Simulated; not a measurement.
**Compressing CoSn3: a fit and a missing row**

CoSn3, Cmce, a = 17.078 Å, b = 6.298 Å, c = 6.317 Å. The structure is a Materials Project entry; whether it is the stable form wasn't checked. The program: PBE, PAW, 420 eV, Γ-centred 6×6×6 mesh on 16 atoms, Gaussian smearing 0.10 eV; no spin polarisation. Shape and atoms are relaxed at each volume; pressure is positive in compression.

```
V (Å³/atom) P (GPa)
     18.685    13.33
     19.322        ?
     19.959     5.35
     20.596     2.41
     21.233     0.01
     21.870    -1.86
     22.507    -3.31
     23.357    -4.68
```

Take V0 = 21.233 Å³/atom, count pressures from its P0 = 0.01 GPa, fit the third-order Birch–Murnaghan form to the other rows, and predict the missing pressure.

With the Eulerian strain f = ½[(V0/V)^(2/3) − 1] and y = (P − P0)/[3f(1 + 2f)^(5/2)], the form is the line y = B0 + 1.5 B0 (B0′ − 4) f. Rows (f, y): 0.04448, 80.7; 0.02106, 76.2; 0.01026, 74.1; -0.00976, 67.1; -0.01905, 64.0; -0.03079, 59.5. Means f = 0.002700, y = 70.267; Σ(Δf)² = 0.003890, ΣΔfΔy = 1.110; the slope is their ratio. y = 69.50 + 285.4 f GPa, so B0 = 69.5 GPa and B0′ = 4 + 2 × (285.4)/(3 × 69.50) = 6.74. At V = 19.322, f = 0.03245, y = 78.76 and P = 8.98 GPa. The run gave 8.96 GPa, so the fit is 0.02 GPa too high, within the rms miss on the fitted rows (0.11 GPa).

Spin polarisation was left out, and a magnetic state may lie lower.

Cost: 8 runs of about 2.3 core-hours in all, on Intel Xeon Processor @ 2.70GHz (shared hosts).